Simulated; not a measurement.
# SnS: response to strain

Aim: deform SnS (equal xx and yy strain of -1 %) and compute stress, forces and field gradients with LAPW, PAW and all-electron datasets made for the crystal.

Computed with an electronic-structure code (DFT PBE, scalar-relativistic, unless a step's input says otherwise).

## (1) The system as given

The structure is cubic, space group Fm-3m (No. 225). The conventional cell has a = 5.800 Å, b = 5.800 Å, c = 5.800 Å, α = 90.00°, β = 90.00°, γ = 90.00°. Sn (site symmetry m-3m) has 6 S at 2.90 Å as nearest neighbours. S (site symmetry m-3m) is surrounded by 6 Sn at 2.90 Å.

As a file:

```
CELL_PARAMETERS angstrom
0.00000 2.90000 2.90000
2.90000 0.00000 2.90000
2.90000 2.90000 0.00000
ATOMIC_POSITIONS crystal
Sn 0.50000 0.50000 0.50000
S 0.00000 0.00000 0.00000
```

Atoms are numbered in the order of the input: Sn1, S2.

## (2) After the deformation

Space group Fm-3m before, I4/mmm after.

## (3) LAPW, all electrons

Contents of input.yaml:

```yaml
crystal:
  lattice:
    - [0.0, 2.871, 2.9]
    - [2.871, 0.0, 2.9]
    - [2.871, 2.871, 0.0]
  atoms:
    - { symbol: Sn, position: [0.5, 0.5, 0.5] }
    - { symbol: S, position: [0.0, 0.0, 0.0] }
kpoints:
  mp_grid: { grid: [9, 9, 9] }
  band_path:
    path:
      - [0.0, 0.0, 0.0]
      - [0.0, 0.5, 0.5]
      - [0.25, 0.75, 0.5]
      - [0.0, 0.5, 0.0]
      - [0.0, 0.0, 0.0]
      - [0.5, 0.5, 0.0]
      - [0.3725125, 0.6274875, 0.0]
      - [-0.3725125, 0.3725125, 0.0]
      - [0.0, 0.0, 0.0]
    npoints: 5
scf:
  occupations: { method: fermi_dirac, width: 0.03 }
hamiltonian:
  xc: pbe
  pseudopotentials: { kind: all_electron, lapw: { basis_error: 0.0005 } }
output:
  forces: true
  stress: true
  eigenvalues: true
```

Started as:

```console
$ dft run input.yaml --threads 1 --pin off --max-ram 3072MiB --backend cpu --events-out ev --progress --plain --runs-dir out
```

Standard output, shortened:

```text
LAPW: plane waves up to 7.250 Å⁻¹, error target 5.0e-4 eV per atom; small_component_spin mean_spin; S in spheres of 1.278 Å, 14 of its electrons in bands, Dirac shells []; Sn in spheres of 1.593 Å, 22 of its electrons in bands, Dirac shells []
[...]
Pseudopotentials: kind: all_electron
Pseudopotential: Sn, LAPW, valence charge 22, Koelling and Harmon's equation, gaussian nucleus
Pseudopotential: S, LAPW, valence charge 14, Koelling and Harmon's equation, gaussian nucleus
Functional definition: PBE
[...]
Crystal: 2 atoms, lattice volume = 47.807 Å³
Basis set: ecut = 200.27001727304673 eV, 315 PW (Γ), exchange–correlation at level 2
Bands: 22, of which v1, the nominal top of the filled ones, is band 18 counted from 1 (17 counted from 0)
Symmetry: 16 space group operations
Space group: I4/mmm (ITA 139), of the structure as read, at distance tolerance 3.6e-5 Å
k-points: 75 of 729
[...]
SCF iter   1: F=—  HF=-178953.234921 eV  |F-HF|=—  |Δ(HF+E_count)|=         —  Δρ=3.06e-2  dr2=9.53e-1  ethr=2.65e-3  ⟨swp⟩=2.0  Hψ=10840  notcnv=0
[...]
the basis was enlarged: its passes take 54.1 KiB over the memory plan, 1 of 1 planned eigensolver slots
[...]
SCF iter   7: F=-178952.915597 eV  HF=-178952.915597 eV  |F-HF|=2.27e-8  |Δ(HF+E_count)|=   2.23e-7  Δρ=4.72e-6  dr2=9.85e-9  ethr=2.10e-9  ⟨swp⟩=2.6  Hψ=5018  notcnv=0
[...]
NSCF: frozen V_eff on 41 k-points
SCF converged after 7 iterations
Free energy (F): -178952.915597 eV
[...]
E sigma→0 (E₀):  -178952.915597 eV
Entropy (-TS):   -0.000001 eV (-0.000 meV/atom)
Fermi energy:    11.255112 eV
[...]
--- Forces (eV/Å), atoms counted from 1 ---
  atom   1  Sn    -0.00000000    -0.00000000    -0.00000000
  atom   2  S      0.00000000     0.00000000     0.00000000
[...]
--- Stress (GPa, compression-positive) ---
        3.143889       0.000000      -0.000000
        0.000000       3.143889      -0.000000
       -0.000000      -0.000000       1.771840
  P = ⅓ Tr σ = 2.6865 GPa (26.865 kbar)
--- Band table (eV; the first three rows and the last of 75) ---
  k-point 0: bands = ["-194.8836", "-139.6627", "-139.6627", "-139.6627", "-118.6460", "-74.4375", "-74.4330", "-74.4330", "-10.6730", "-10.6730", "-10.6712", "-10.6662", "-10.6622", "-3.1888", "6.2340", "8.2833", "8.2833", "8.3731", "15.7371", "15.9782", "15.9782", "16.8241"]
[...]
```

Wall time 25 s (1 thread of AMD EPYC 7R43 (Zen 3), shared host); peak memory 0.4 GiB.

Read from it: pressure 2.69 GPa; gap 0.39 eV.

## (4) Frozen-core PAW

Contents of input.yaml:

```yaml
crystal:
  lattice:
    - [0.0, 2.871, 2.9]
    - [2.871, 0.0, 2.9]
    - [2.871, 2.871, 0.0]
  atoms:
    - { symbol: Sn, position: [0.5, 0.5, 0.5] }
    - { symbol: S, position: [0.0, 0.0, 0.0] }
kpoints:
  mp_grid: { grid: [9, 9, 9] }
scf:
  occupations: { method: fermi_dirac, width: 0.03 }
hamiltonian:
  xc: pbe
  pseudopotentials: { kind: paw }
output:
  forces: true
  stress: true
  eigenvalues: true
  efg: { contact_densities: true }
```

Started as:

```console
$ dft run input.yaml --threads 1 --pin off --max-ram 3072MiB --backend cpu --events-out ev --progress --plain --runs-dir out
```

Standard output, shortened:

```text
Sn: output.efg is read without spin–orbit coupling, which moves field gradients at and beside such atoms by some per cent and up to a factor of two; PAW files take it under magnetization.noncollinear and magnetization.spin_orbit
[...]
Pseudopotentials: kind: paw
Pseudopotential: Sn, paw, valence charge 14, recommended cutoff 420 eV (normal)
Pseudopotential: S, paw, valence charge 6, recommended cutoff 420 eV (normal)
Functional definition: PBE
[...]
Crystal: 2 atoms, lattice volume = 47.807 Å³
Basis set: ecut = 420 eV, 941 PW (Γ), exchange–correlation on 60×60×60 points (8 copies of the dense FFT grid, shifted against one another)
Bands: 14, of which v1, the nominal top of the filled ones, is band 10 counted from 1 (9 counted from 0)
Symmetry: 16 space group operations
Space group: I4/mmm (ITA 139), of the structure as read, at distance tolerance 3.6e-5 Å
k-points: 75 of 729
[...]
--- Forces (eV/Å), atoms counted from 1 ---
  atom   1  Sn     0.00000000    -0.00000000     0.00000000
  atom   2  S      0.00000000     0.00000000    -0.00000000
[...]
--- Stress (GPa, compression-positive) ---
        3.143157       0.000000      -0.000000
        0.000000       3.143157      -0.000000
       -0.000000      -0.000000       1.769804
  P = ⅓ Tr σ = 2.6854 GPa (26.854 kbar)
--- PAW observables at the nuclei: V_zz in 10²¹ V/m², potentials from the cell's mean, atoms counted from 1 ---
  atom   1  Sn V_zz =    +1.398768   η = 0.0000   by run symmetry: allowed
            electrostatic potential = -8171.651002 V   contact ρ = 1236493.287047 e/Å³
  atom   2  S  V_zz =    +0.075567   η = 0.0000   by run symmetry: allowed
            electrostatic potential = -1635.485051 V   contact ρ = 19771.859829 e/Å³
--- Band table (eV; the first three rows and the last of 75) ---
  k-point 0: bands = ["-12.6893", "-12.6893", "-12.6871", "-12.6827", "-12.6781", "-5.2097", "4.2131", "6.2629", "6.2629", "6.3526", "13.7162", "13.9575", "13.9575", "14.8037"]
[...]
```

Run time: 5.6 s. Hardware: 1 thread of AMD EPYC 7R43 (Zen 3), shared host; peak memory 0.44 GiB.

Result: pressure 2.69 GPa; gap on the k mesh 0.67 eV (an odd mesh misses the zone boundary); Vzz Sn1 1.40 (η = 0.00), S2 0.08 (η = 0.00) (10²¹ V/m²).

## (5) All-electron PAW on datasets made for the crystal

Edit input.yaml of step 4 so:

```diff
@@ -14,3 +14,3 @@
   xc: pbe
-  pseudopotentials: { kind: paw }
+  pseudopotentials: { kind: all_electron, datasets: crystal }
 output:
```

Started as:

```console
$ dft run input.yaml --threads 1 --pin off --max-ram 3072MiB --backend cpu --events-out ev --progress --plain --runs-dir out
```

Standard output, shortened:

```text
[...]
Sn: output.efg is read without spin–orbit coupling, which moves field gradients at and beside such atoms by some per cent and up to a factor of two; PAW files take it under magnetization.noncollinear and magnetization.spin_orbit
[...]
Pseudopotentials: kind: all_electron
Pseudopotential: Sn, paw, valence charge 14, recommended cutoff 260 eV (normal), Koelling and Harmon's equation, gaussian nucleus
Pseudopotential: S, paw, valence charge 6, recommended cutoff 260 eV (normal), Koelling and Harmon's equation, gaussian nucleus
Functional definition: PBE
[...]
Crystal: 2 atoms, lattice volume = 47.807 Å³
Basis set: ecut = 260 eV, 459 PW (Γ), exchange–correlation on 48×48×48 points (8 copies of the dense FFT grid, shifted against one another)
Bands: 14, of which v1, the nominal top of the filled ones, is band 10 counted from 1 (9 counted from 0)
Symmetry: 16 space group operations
[...]
--- Forces (eV/Å), atoms counted from 1 ---
  atom   1  Sn    -0.00000000    -0.00000000    -0.00000000
  atom   2  S      0.00000000     0.00000000    -0.00000000
[...]
--- Stress (GPa, compression-positive) ---
        3.144368       0.000000      -0.000000
        0.000000       3.144368      -0.000000
       -0.000000      -0.000000       1.772109
  P = ⅓ Tr σ = 2.6869 GPa (26.869 kbar)
--- PAW observables at the nuclei: V_zz in 10²¹ V/m², potentials from the cell's mean, atoms counted from 1 ---
  atom   1  Sn V_zz =    +1.430764   η = 0.0000   by run symmetry: allowed
            electrostatic potential = -8171.589482 V   contact ρ = 1236405.341436 e/Å³
  atom   2  S  V_zz =    +0.074382   η = 0.0000   by run symmetry: allowed
            electrostatic potential = -1635.395878 V   contact ρ = 19789.962253 e/Å³
--- Band table (eV; the first three rows and the last of 75) ---
  k-point 0: bands = ["-10.6728", "-10.6728", "-10.6711", "-10.6661", "-10.6623", "-3.1888", "6.2341", "8.2833", "8.2833", "8.3731", "15.7372", "15.9782"]
[...]
```

Wall time 9.3 s (1 thread of AMD EPYC 7R43 (Zen 3), shared host); peak memory 0.47 GiB.

Result: pressure 2.69 GPa; gap on the k mesh 0.67 eV (an odd mesh misses the zone boundary); Vzz Sn1 1.43 (η = 0.00), S2 0.07 (η = 0.00) (10²¹ V/m²).

## (6) Side by side

Stress (GPa, compression positive):

```tsv
method	xx	yy	zz	yz	xz	xy
LAPW	3.14	3.14	1.77	0.00	0.00	0.00
PAW	3.14	3.14	1.77	0.00	0.00	0.00
crystal datasets	3.14	3.14	1.77	0.00	0.00	0.00
```

| method | pressure (GPa) | gap on the k mesh (eV) | Vzz Sn1 (10²¹ V/m²) | Vzz S2 (10²¹ V/m²) | SCF cycles, all passes |
| --- | --- | --- | --- | --- | --- |
| LAPW | 2.69 | 0.67 | – | – | 7 |
| PAW | 2.69 | 0.67 | 1.40 | 0.08 | 6 |
| crystal datasets | 2.69 | 0.67 | 1.43 | 0.07 | 7 |

## (7) Summary of results

| quantity | value |
| --- | --- |
| pressure | LAPW 2.69, PAW 2.69, crystal datasets 2.69 GPa |
| largest shear or deviatoric stress (LAPW) | 0.91 GPa |

In words: The largest part of the stress beyond the pressure is 0.91 GPa in size, in the zz component; the atoms are carried along and not relaxed. No run of the undeformed cell stands beside it, so the pressure holds what the given cell had before the change. PAW: stress within 0.01 GPa of LAPW. Crystal datasets: stress within 0.01 GPa of LAPW.
